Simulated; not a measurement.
**SrF2: a relaxation**

Aim: a sound relaxation of SrF2. The structure is shown as the input types it.

Computed with an electronic-structure code (DFT, PBE, all-electron LAPW, scalar-relativistic, unless a step's input says otherwise).

### Step 1. The starting structure

Symmetry: Fm-3m, No. 225, cubic system. The conventional cell has a = 5.949 Å, b = 5.949 Å, c = 5.949 Å, α = 90.00°, β = 90.00°, γ = 90.00°. Around Sr (site symmetry m-3m) lie 8 F at 2.58 Å. F (site symmetry -43m) has 4 Sr at 2.58 Å as nearest neighbours.

As a file:

```
CELL_PARAMETERS angstrom
0.00000 2.97462 2.97462
2.97462 0.00000 2.97462
2.97462 2.97462 0.00000
ATOMIC_POSITIONS crystal
Sr 0.00000 0.00000 0.00000
F 0.75000 0.75000 0.75000
F 0.25000 0.25000 0.25000
```

### Step 2. The run

Contents of input.yaml:

```yaml
crystal:
  lattice:
    - [0.0, 2.9746248781, 2.9746248781]
    - [2.9746248781, 0.0, 2.9746248781]
    - [2.9746248781, 2.9746248781, 0.0]
  atoms:
    - { symbol: Sr, position: [0.0, 0.0, 0.0] }
    - { symbol: F, position: [0.75, 0.75, 0.75] }
    - { symbol: F, position: [0.25, 0.25, 0.25] }
kpoints:
  mp_grid: { grid: [0, 7, 7] }
scf:
  occupations: { method: fermi_dirac, width: 0.02 }
  max_iter: 100
hamiltonian:
  xc: pbe
  pseudopotentials: { kind: all_electron, lapw: { basis_error: 0.001 } }
output:
  forces: true
  stress: true
relax:
  f_tol: 0.005
  max_steps: 80
  cell: {}
```

On the command line:

```console
$ dft run input.yaml --threads 2 --pin off --max-ram 8192MiB --backend cpu --events-out ev --progress --plain --runs-dir out
```

What it wrote:

```text
Error: invalid value for `kpoints.mp_grid.grid`: each dimension must be in 1..=255
```

Wall time 0.1 s (2 threads of Arm Neoverse V2, shared host); peak memory 0.059 GiB.

### Step 3. What went wrong

The run ended at the input check. Its message: «invalid value for `kpoints.mp_grid.grid`: each dimension must be in 1..=255»

Look at the input: kpoints.mp_grid.grid is [0, 7, 7]. The k-point mesh is ill-defined.

Fix: set kpoints.mp_grid.grid to [7, 7, 7].

### Step 4. Again, with the input mended

Other changes include scf.max_iter.

input.yaml, as its differences from that of step 2:

```diff
@@ -10,6 +10,5 @@
 kpoints:
-  mp_grid: { grid: [0, 7, 7] }
+  mp_grid: { grid: [7, 7, 7] }
 scf:
   occupations: { method: fermi_dirac, width: 0.02 }
-  max_iter: 100
 hamiltonian:
```

On the command line:

```console
$ dft run input.yaml --threads 2 --pin off --max-ram 8192MiB --backend cpu --events-out ev --progress --plain --runs-dir out
```

The main lines of its log:

```text
[...]
Basis set: ecut = 233.7085159035111 eV, 411 PW (Γ), exchange–correlation at level 2
[...]
k-points: 20 of 343
[...]
SCF iter   1: F=—  HF=-91964.448446 eV  |F-HF|=—  |Δ(HF+E_count)|=         —  Δρ=4.24e-2  dr2=1.31e0  ethr=3.12e-3  ⟨swp⟩=2.0  Hψ=3331  notcnv=0
preconditioner: auto → none  [insulator: Δε(μ)=8.481 eV  Ē_g=18.919 eV  σ=0.020 eV  W_gap=1.00  n_scr=14 (ndim 8)  ℏωp=24.0 eV  f_vac=0.051  D(μ)=0.00/eV (n_scr^D=0)  ε∞_Penn≈2.6]
[...]
SCF iter   2: F=—  HF=-91963.246685 eV  |F-HF|=—  |Δ(HF+E_count)|=    1.20e0  Δρ=7.02e-3  dr2=4.43e-2  ethr=1.06e-4  ⟨swp⟩=2.0  Hψ=2901  notcnv=0
[...]
relax step   1: F+E_penalty+E_count = -91962.90679325 eV  Δ(F+E_penalty+E_count) = +0.000e0 eV  max|allowed force component| = 6.168e-18 eV/Å  Δτ_max = 0.0000 Å  P = -2.717 GPa  Ω = 52.641 Å³  (8 SCF iters, accepted)
[...]
Basis set: ecut = 244.30374538803656 eV, 411 PW (Γ), exchange–correlation at level 2
[...]
relax step   2: F+E_penalty+E_count = -91962.92412012 eV  Δ(F+E_penalty+E_count) = -1.733e-2 eV  max|allowed force component| = 1.619e-17 eV/Å  Δτ_max = 0.0000 Å  P = +1.333 GPa  Ω = 49.254 Å³  (5 SCF iters, accepted)
[...]
Basis set: ecut = 240.8415814703926 eV, 411 PW (Γ), exchange–correlation at level 2
[...]
relax step   3: F+E_penalty+E_count = -91962.92808599 eV  Δ(F+E_penalty+E_count) = -3.966e-3 eV  max|allowed force component| = 3.315e-17 eV/Å  Δτ_max = 0.0000 Å  P = -0.111 GPa  Ω = 50.320 Å³  (5 SCF iters, accepted)
[...]
Basis set: ecut = 241.10859544564497 eV, 411 PW (Γ), exchange–correlation at level 2
[...]
relax step   4: F+E_penalty+E_count = -91962.92811586 eV  Δ(F+E_penalty+E_count) = -2.988e-5 eV  max|allowed force component| = 3.007e-17 eV/Å  Δτ_max = 0.0000 Å  P = -0.003 GPa  Ω = 50.237 Å³  (3 SCF iters, accepted)
[...]
SCF iter   1: F=—  HF=-91962.928117 eV  |F-HF|=—  |Δ(HF+E_count)|=         —  Δρ=7.63e-6  dr2=5.62e-8  ethr=1.34e-10  ⟨swp⟩=3.7  Hψ=2677  notcnv=0
[...]
SCF iter   2: F=-91962.928118 eV  HF=-91962.928118 eV  |F-HF|=7.65e-9  |Δ(HF+E_count)|=   1.53e-6  Δρ=3.22e-6  dr2=9.80e-9  ethr=1.34e-10  ⟨swp⟩=3.0  Hψ=1712  notcnv=0
[...]
relax step   5: F+E_penalty+E_count = -91962.92811808 eV  Δ(F+E_penalty+E_count) = -2.214e-6 eV  max|allowed force component| = 3.084e-17 eV/Å  Δτ_max = 0.0000 Å  P = -0.003 GPa  Ω = 50.237 Å³  stress off target by 3.41e-3 GPa  SCF on the basis re-selected at 
[...]
SCF converged after 2 iterations
Free energy (F): -91962.928118 eV
[...]
E sigma→0 (E₀):  -91962.928118 eV
Fermi energy:    7.250399 eV
[...]
  P = ⅓ Tr σ = -0.0034 GPa (-0.034 kbar)
--- Relaxed structure (4 steps of the walk, 4 accepted, 1 SCFs on fresh bases) ---
[...]
```

Run time: 8.1 s. Hardware: 2 threads of Arm Neoverse V2, shared host; peak memory 0.29 GiB.

### Step 5. Results

| quantity | value |
| --- | --- |
| first try | refused |
| cause | ill-defined k-mesh |
| second try | converged |
| total energy | -91962.9281 eV |
| pressure | 0.00 GPa |
| gap on the mesh | 6.80 eV |
| largest force | 0.000 eV/Å |

**Reading.** The mended input goes through.
